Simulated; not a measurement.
Crystal: SrCo2P2.

```
CELL_PARAMETERS angstrom
-1.89700 1.89700 5.80500
1.89700 -1.89700 5.80500
1.89700 1.89700 -5.80500
ATOMIC_POSITIONS crystal
Sr 0.00000 0.00000 0.00000
Co 0.25000 0.75000 0.50000
Co 0.75000 0.25000 0.50000
P 0.64750 0.64750 0.00000
P 0.35250 0.35250 0.00000
```

| Item | Value |
| --- | --- |
| Program | unnamed code |
| Task | relaxation of cell and atoms |
| Functional | revPBE |
| Potentials or basis | built-in PAW |
| Cutoff | 420 eV (not typed: the program's choice for these potentials) |
| k mesh | 10 × 10 × 10 |
| Occupations | fermi-dirac, width 0.05 eV |
| Spin | collinear spin, ferromagnetic start |
| Starting moments | [0.0, 2.0, 2.0, 0.0, 0.0] μB |

At the start: volume 16.71 Å³/atom.

**Question.** How do energy, volume and symmetry change on relaxing?

**Answer.** It ends after 8 steps and the volume is 17.01 Å³/atom (+1.8 %); space group I4/mmm (No. 139, to 0.05 Å); moment 0.86 μB per cell.

The path:
| step | energy change (eV) | largest force (eV/Å) | volume (Å³) |
| --- | --- | --- | --- |
| 1 | 0.0000 | 0.5299 | 83.56 |
| 2 | -0.0218 | 0.0727 | 86.19 |
| 3 | -0.0268 | 0.0519 | 85.24 |
| 4 | -0.0274 | 0.0036 | 84.99 |
| 5 | -0.0274 | 0.0019 | 85.02 |
| 6 | -0.0279 | 0.0017 | 85.02 |
| 7 | -0.0279 | 0.0000 | 85.05 |
| 8 | -0.0279 | 0.0000 | 85.05 |

Final structure:
```
Sr Co P
1.0
    -1.90770    1.90770    5.84265
     1.90770   -1.90770    5.84265
     1.90770    1.90770   -5.84265
Sr Co P
1 2 2
Direct
  0.00000 0.00000 0.00000
  0.25000 0.75000 0.50000
  0.75000 0.25000 0.50000
  0.65205 0.65205 0.00000
  0.34795 0.34795 0.00000
```

Caveat: the plane-wave basis is chosen anew once the cell has moved, so the energies of steps on either side of that aren't comparable; the PAW data sets come from PBE, with cores solved anew for the run's functional, which leaves a small shift of forces and pressure.

Time and hardware: the revPBE cell relaxation behind this (5 atoms in its input) took 1.8 min of wall time on 2 threads of Intel Xeon Platinum 8488C (Sapphire Rapids), with a peak memory of 0.79 GiB. Launch command: `dft run input.yaml --threads 2 --pin off --max-ram 5632MiB --backend cpu --events-out ev --progress --plain --runs-dir out`. The host was shared, and the program was a development build.
